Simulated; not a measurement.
Field gradients of KCaCl₃ from run to run

Cell of run 1: a computed structure from the Materials Project (it need not be an observed phase), taken as it stands.

Space group Pnma (No. 62); a = 7.5917, b = 10.4579, c = 7.2090 Å.

| site | Wyckoff | site symmetry | x | y | z |
| --- | --- | --- | --- | --- | --- |
| K | 4c | .m. | 0.4297 | 0.2500 | 0.0241 |
| Ca | 4a | -1 | 0.0000 | 0.0000 | 0.0000 |
| Cl9 | 8d | 1 | 0.1996 | 0.0537 | 0.3056 |
| Cl17 | 4c | .m. | 0.5302 | 0.2500 | 0.6030 |

One atom of each set is listed.

All runs are DFT with the program (plane waves and PAW, scalar-relativistic unless spin–orbit coupling is named, Γ-centred meshes, Fermi–Dirac smearing where given) in this cell.

Run 1: PBE, atoms as given; 420 eV, 4×3×4 k-points, smearing 0.02 eV.
Run 2: r2SCAN, atoms as given; 500 eV, 4×3×4 k-points, smearing 0.02 eV.
Run 3: PBE, gradients read without the response of the cores, atoms as given; 420 eV, 4×3×4 k-points, smearing 0.02 eV.

```csv
run,K V_zz (η),Ca V_zz (η),Cl9 V_zz (η),Cl17 V_zz (η)
1,-0.71 (0.39),-0.20 (0.67),4.04 (0.11),4.12 (0.39)
2,-0.76 (0.43),-0.19 (0.69),3.52 (0.17),3.62 (0.37)
3,?,?,?,?
```

V_zz in 10²¹ V/m².

(1) Estimate the row of run 3.

Results:

(1) K: -0.70 (0.39); Ca: -0.20 (0.66); Cl9: 3.95 (0.12); Cl17: 4.03 (0.39). It lies nearest to run 1, from whose tensors on these sites it differs by 0.09 at most (largest principal value of the difference, on Cl17). Taken one at a time, the functional (r2SCAN with its higher cutoff) moves the tensors on these sites by up to 0.51 (largest principal value of the change, on Cl9), the response of the cores by 0.09 (Cl17).

Run times: 3 timed runs behind this (inputs of 20 atoms) needed 96 s to 3.1 min of wall time each, on one thread of Arm Neoverse V2. Launch command: `dft run input.yaml --threads 1 --pin off --max-ram 2560MiB --backend cpu --events-out ev --progress --plain --runs-dir out`. The hosts were shared, and the program was a development build.
